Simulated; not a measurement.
# In2S3: the cell at several levels of theory

One table from this session's results is given with a row withheld; the runs are named, their logs left out.

The runs shown are made with an electronic-structure code. PAW datasets, plane waves, zero pressure. No spin polarisation and no zero-point or thermal motion.

### The system as given

Space group R-3c (No. 167), trigonal; conventional cell a = 6.603 Å, c = 17.729 Å, 22.31 Å³ an atom. In has 6 S at 2.57–2.71 Å; S has 4 In at 2.57–2.71 Å.

Coordinates:

```cif
data_structure
_symmetry_space_group_name_H-M 'R-3c:H'
_symmetry_Int_Tables_number 167
_cell_length_a 6.6031
_cell_length_b 6.6031
_cell_length_c 17.7292
_cell_angle_alpha 90.000
_cell_angle_beta 90.000
_cell_angle_gamma 120.000
_cell_volume 669.44
loop_
_atom_site_label
_atom_site_type_symbol
_atom_site_symmetry_multiplicity
_atom_site_Wyckoff_symbol
_atom_site_fract_x
_atom_site_fract_y
_atom_site_fract_z
_atom_site_occupancy
In1 In 12 c 0.66667 0.33333 0.18806 1
S1 S 18 e 0.96581 0.63248 0.08333 1
```

The first run:

File input.yaml:

```yaml
crystal:
  lattice:
    - [3.3015447608, 1.9061477564, 5.9097379814]
    - [-3.3015447608, 1.9061477564, 5.9097379814]
    - [0.0, -3.8122955128, 5.9097379814]
  atoms:
    - { symbol: In, position: [0.85472191, 0.85472191, 0.85472191] }
    - { symbol: In, position: [0.64527809, 0.64527809, 0.64527809] }
    - { symbol: In, position: [0.14527809, 0.14527809, 0.14527809] }
    - { symbol: In, position: [0.35472191, 0.35472191, 0.35472191] }
    - { symbol: S, position: [0.04914373, 0.75, 0.45085627] }
    - { symbol: S, position: [0.75, 0.45085627, 0.04914373] }
    - { symbol: S, position: [0.45085627, 0.04914373, 0.75] }
    - { symbol: S, position: [0.95085627, 0.25, 0.54914373] }
    - { symbol: S, position: [0.54914373, 0.95085627, 0.25] }
    - { symbol: S, position: [0.25, 0.54914373, 0.95085627] }
kpoints:
  mp_grid: { grid: [4, 4, 4] }
hamiltonian:
  xc: pbe
scf:
  occupations: { method: fermi_dirac, width: 0.02 }
relax:
  f_tol: 0.005
  cell: {}
output:
  write_density: true
  write_potential: true
  elf: true
  volumetric_format: npy
```

Launch:

```console
$ dft run input.yaml --threads 2 --pin off --max-ram 20275MiB --backend cpu --events-out ev --progress --plain --runs-dir out
```

Among the steps run: Relaxing with PBE; Relaxation with r2SCAN; Relaxing with PBEsol; LDA: cell and atoms.

One of the session's tables, all rows but one given; the rest of the session is left out.

```
 level  a (Å)   c (Å)  volume (Å³/atom)
   PBE      ?       ?                 ?
r2SCAN  6.603  17.719            22.302
PBEsol  6.573  17.605            21.957
   LDA  6.519  17.447            21.405
```

**Question.** Estimate the row for PBE.

**Answer.** a (Å): 6.664; c (Å): 17.879; volume (Å³/atom): 22.921. In the column «a (Å)» it is the highest.

LDA gives the smallest cell and PBE the largest; they differ by 7.1 % in volume, a mean of 2.3 % in length.

Wall times with 10 atoms in the input: PBE relaxation, 18 s; LDA relaxation, 20 s; PBEsol relaxation, 21 s; r2SCAN relaxation, 39 s. They ran on 2 threads of AMD EPYC 7R13 (Zen 3). Each time covers all that its run computed. The hosts were shared, and the program was a development build.
